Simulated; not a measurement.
## LDA, PBE, PBEsol and r²SCAN on AlPt

```yaml
crystal:
  lattice:
    - [3.09155, 0.00000, 0.00000]
    - [0.00000, 3.09155, 0.00000]
    - [0.00000, 0.00000, 3.09155]
  atoms:
    - { symbol: Al, position: [0.00000, 0.00000, 0.00000] }
    - { symbol: Pt, position: [0.50000, 0.50000, 0.50000] }
```

Atom numbers follow the list: Al1, Pt2.

Conventional cell: a = 3.092 Å, b = 3.092 Å, c = 3.092 Å, α = 90.00°, β = 90.00°, γ = 90.00°. Around Al (atom 1) lie 8 Pt at 2.68 Å. Pt (atom 2) is surrounded by 8 Al at 2.68 Å.

The cell is the one relaxed in the Materials Project (mp-10903), not relaxed further here; entries there can be hypothetical.

Spin polarisation is left out, and whether a magnetic state lies lower isn't shown here.

Spin–orbit coupling is left out, though it moves levels of the heavy atoms by tenths of an eV or more.

One fixed cell is solved with several functionals by all-electron LAPW, scalar-relativistically. A positive pressure means that the functional wants a larger cell.

Sampling and basis: a Γ-centred 11×11×11 k mesh, Fermi–Dirac smearing of 0.03 eV, basis error target 1 meV/atom, no spin polarisation.

```csv
setting,P (GPa),"lowest level at Γ above −25 eV, from the valence-band top or, without a gap, the Fermi level (eV)"
r²SCAN,?,?
LDA,-9.76,-11.57
PBEsol,-5.71,-11.59
PBE,-0.22,-11.58
```

**Question.** Fill in "lowest level at Γ above −25 eV, from the valence-band top or, without a gap, the Fermi level (eV)" for the row "r²SCAN".

**Answer.** -12.18.

**Question.** Fill in "P (GPa)" for the row "r²SCAN".

**Answer.** -4.60.

Timing: 4 timed runs behind this (inputs of 2 atoms) needed 12 to 29 s of wall time each, on one thread (processor not recorded). The program was a development build.
